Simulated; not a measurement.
# Structures of CsCl: which is lowest?

Plane-wave DFT with scalar-relativistic PAW potentials, cutoff 420 eV, Γ-centred meshes chosen by cell and gap, Gaussian smearing with energies taken to zero width. Every cell was relaxed (cell and atoms) in a run of its own, within the symmetry of its start. Functional: LDA.

Relaxed structures (starts from databases or built by putting these elements on another compound's sites):
A. Pm-3m, 2 atoms in the computed cell, a = 3.969 Å; sites (symmetry × multiplicity) Cs m-3m × 1, Cl m-3m × 1; start: database
B. Fm-3m, 2 atoms in the computed cell, a = 6.737 Å; sites (symmetry × multiplicity) Cs m-3m × 4, Cl m-3m × 4; start: database

Problem. Rank them by energy. Could pressure change the order?

Solution.
| structure | group | E − E(lowest) (meV/atom) | V (Å³/atom) | gap on mesh (eV) |
| --- | --- | --- | --- | --- |
| A | Pm-3m | 0.0 | 31.27 | 4.99 |
| B | Fm-3m | 28.6 | 38.23 | 4.73 |

A is lowest, 29 meV/atom under B. The lowest is also the densest of these, so pressure wouldn't bring one of the others in at first order. Other structures may lie lower than all of these, and vibrations aren't counted.

Spin-orbit coupling is left out, which matters for the bands of heavy elements.

Time and hardware: of two timed runs behind this (LDA cell relaxation; inputs of 2 atoms), the shorter took 4.9 s of wall time and the longer 16 s, on one thread of AMD EPYC (Zen 3) or Arm Neoverse N1. The hosts were shared, and the program was a development build.
